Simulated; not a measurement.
Calculated with an electronic-structure code: VO₂, relaxation

The input file (plane waves):

```yaml
crystal:
  lattice:
    - [4.5415, 2.8815, 0.0]
    - [4.5415, -2.8815, 0.0]
    - [0.02373, 0.0, -4.53194]
  atoms:
    - { symbol: O, position: [0.122, 0.122, 0.221] }
    - { symbol: O, position: [0.878, 0.878, 0.779] }
    - { symbol: V, position: [0.265, 0.735, 0.0] }
    - { symbol: V, position: [0.735, 0.265, 0.0] }
    - { symbol: V, position: [0.24, 0.24, 0.493] }
    - { symbol: V, position: [0.76, 0.76, 0.507] }
    - { symbol: O, position: [0.371, 0.901, 0.693] }
    - { symbol: O, position: [0.099, 0.629, 0.307] }
    - { symbol: O, position: [0.629, 0.099, 0.307] }
    - { symbol: O, position: [0.901, 0.371, 0.693] }
    - { symbol: O, position: [0.608, 0.608, 0.202] }
    - { symbol: O, position: [0.392, 0.392, 0.798] }
  symmetry: { tolerance: 0.0003 }
kpoints:
  mp_grid: { grid: [4, 4, 4], shift: [0, 0, 0] }
magnetization:
  spin_polarized: false
scf:
  occupations: { method: fermi_dirac }
  lower_state_search: "off"
hamiltonian:
  pseudopotentials: { kind: paw }
  xc: pbesol
basis:
  ecutwfc: 420
  fft_grid_basis: typed
relax:
  max_steps: 40
  cell: { p_target: 0.0 }
  f_tol: 0.03
output:
  forces: true
  stress: true
  eigenvalues: true
  populations: true
  elf: true
  write_potential: true
  volumetric_format: npy
  dos:
    e_range: [-12, 8]
    de: 0.05
    projected: { site_lists: { O: [O], V: [V] } }
  bader: false
checkpoint:
  read: saved_state
```

Run with:

```bash
dft run input.yaml --threads 2 --pin off --max-ram 3584MiB --backend cpu --events-out ev --progress --plain --runs-dir out
```


The smearing width isn't typed, so it takes its default of 0.1 eV.

The saved state is a converged single point of the same cell.

Steps («new basis» is an SCF on plane waves selected anew at the same cell):

```
step  ΔF (meV/atom)  max force component (eV/Å)  P (GPa)  volume (Å³)  SCF iterations   step was
   1            0.0                       3.406    -3.50       118.61               6   accepted
   2          -56.2                       1.780    -1.62       116.24               7   accepted
   3          -86.3                       0.371     2.20       113.88               7   accepted
   4          -79.4                       1.217     1.77       114.30               7   rejected
   5          -90.8                       0.224    -0.78       115.26              10   accepted
   6         -101.4                       0.202    -0.24       114.67               7   accepted
   7          -94.3                       1.133     2.01       114.24               7   rejected
   8         -103.4                       0.030    -0.13       114.58              10   accepted
   9         -103.5                       0.003     0.03       114.52               6   accepted
  10         -102.3                       0.003    -0.19       114.52               6  new basis
  11         -102.4                       0.001     0.00       114.44               3   accepted
  12         -102.4                       0.001     0.00       114.44               5  new basis
```

The starting structure.

Space group C2/m (No. 12); the run's cell has a = 5.379 Å, b = 5.379 Å, c = 4.532 Å, α = 89.75°, β = 89.75°, γ = 64.79°. Shortest distances: O–V 1.64 Å, O–O 2.54 Å, V–V 2.71 Å.

After:

Space group P4_2/mnm (No. 136); the run's cell has a = 5.324 Å, b = 5.324 Å, c = 4.565 Å, α = 90.00°, β = 90.00°, γ = 62.18°. Shortest distances: O–V 1.90 Å, O–O 2.61 Å, V–V 2.75 Å.

```xyz
12
Lattice="4.5591 2.7492 0.0119 4.5591 -2.7492 0.0119 0.0119 0.0000 -4.5652" Properties=species:S:1:pos:R:3 pbc="T T T"
O     0.9269    0.0000   -0.9188
O     8.2032    0.0000   -3.6226
V     4.5591   -1.3746    0.0119
V     4.5591    1.3746    0.0119
V     2.2855    0.0000   -2.2765
V     6.8445    0.0000   -2.2648
O     5.9225   -1.3747   -3.1883
O     3.2076   -1.3747   -1.3530
O     3.2076    1.3747   -1.3530
O     5.9225    1.3747   -3.1883
O     5.4860    0.0000   -0.9069
O     3.6441    0.0000   -3.6345
```

* Free energy lowered by: 102.4 meV/atom
* Volume change: -3.52 %
* Final pressure: 0.00 GPa
* Relaxation steps listed: 12
* Formation energy (elements under the same functional, gases as molecules, uncorrected): -2.421 eV/atom
* Gap on the mesh: none (metal)

Caveats: no spin polarisation, so a magnetic state may lie lower; the database entry stands far from equilibrium and may be faulty; the k mesh is coarse if the cell is a metal; the relaxation held the start's symmetry, so the end may be a saddle point.

Time: 97 s of wall time on 2 CPU thread(s) of a shared host, from a saved density.
